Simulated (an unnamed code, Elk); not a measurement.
## Volume dependence in MgS by APW+lo

```
Mg S
1.0
     0.00000    2.60165    2.60165
     2.60165    0.00000    2.60165
     2.60165    2.60165    0.00000
Mg S
1 1
Cartesian
  0.0000 0.0000 0.0000
  2.6016 2.6016 2.6016
```

Atom numbers follow the list: Mg1, S2.

Conventional cell: a = 5.203 Å, b = 5.203 Å, c = 5.203 Å, α = 90.00°, β = 90.00°, γ = 90.00°. Mg (atom 1) has 6 S at 2.60 Å as nearest neighbours. S (atom 2) is surrounded by 6 Mg at 2.60 Å.

The cell is COD entry 9008672, as deposited and not checked against the literature; nothing was relaxed.

All numbers below come from DFT, PBE, all-electron APW+lo, Dirac cores, scalar-relativistic bands (Elk 11.2.3 with local patches).

Sampling and basis: a Γ-centred 8×8×8 k mesh, Fermi–Dirac smearing of 0.0272 eV, R·Kmax = 8 on the mean sphere radius, lmax = 10, no spin polarisation; local orbitals for empty d or f shells were added to the species files; the unnamed code's LAPW agrees with Elk's plain run of this crystal within 0.15 eV in the gap (where the two part, Elk's levels and gaps are left out).

Sphere radii are held at Mg 2.20, S 2.20 bohr in all runs.

```tsv
run	gap on the k mesh (eV)	sphere charge Mg1 (e)	sphere charge S2 (e)
V/V(cell) = 0.94	?	10.497	14.687
V/V(cell) = 0.96	2.87	10.481	14.672
V/V(cell) = 0.98	2.83	10.465	14.657
V/V(cell) = 0.99	2.81	10.457	14.649
V/V(cell) = 1	2.79	10.450	14.642
V/V(cell) = 1.01	2.77	10.443	14.636
V/V(cell) = 1.02	2.75	10.436	14.629
V/V(cell) = 1.04	2.70	10.423	14.616
V/V(cell) = 1.06	2.66	10.411	14.604
```

(1) Give the missing entry: row "V/V(cell) = 0.94", column "gap on the k mesh (eV)".

Answers

(1) 2.92.

Wall-clock times with 2 atoms in the input: unnamed code, 5.9 s on one thread (processor not recorded). Some hosts were shared, so the times are rough. The unnamed code was a development build.
